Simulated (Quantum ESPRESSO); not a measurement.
**AlAs: equation of state with PBEsol**

Crystal: AlAs.

```
As Al
1.0
     4.00239    0.00000    0.00000
    -2.00120    3.46617    0.00000
     0.00000    0.00000    6.57780
As Al
2 2
Cartesian
  2.0012 1.1554 5.7577
  0.0000 2.3108 2.4688
  2.0012 1.1554 3.2934
  0.0000 2.3108 0.0045
```

Measurements of this composition are mostly on another form, of space group No. 216.

| Item | Value |
| --- | --- |
| Program | Quantum ESPRESSO 7.5 |
| Task | equation of state |
| Functional | PBEsol |
| Potentials or basis | GBRV 1.5 PBEsol |
| Cutoff | 612 eV |
| Density cutoff | 4898 eV |
| k mesh | 8 × 8 × 4 |
| Occupations | fermi-dirac, width 0.05 eV |
| Spin | no spin polarisation |
| Mixing beta | 0.5 |
| Most SCF iterations | 120 |
| SCF threshold | 8e-10 Ry |

| Item | Value |
| --- | --- |
| Equilibrium volume | 22.90 Å³/atom |
| Bulk modulus at fixed shape and positions | 72 GPa |
| Pressure derivative of the bulk modulus | 4.3 |

Energy against volume, from the lowest point:
```csv
volume (Å³/atom),energy (meV/atom)
21.445,23.32
21.901,10.55
22.357,2.95
22.813,0.00
23.270,1.24
23.726,6.25
24.182,14.65
```

All runs of the series together: 110 s on 2 threads of AMD EPYC 7R43 64-Core Processor (Zen 3) (shared host).

Caveat: the cell was scaled at fixed shape and fractional positions, which overstates the stiffness of a crystal with free parameters, most of all of layers and chains.
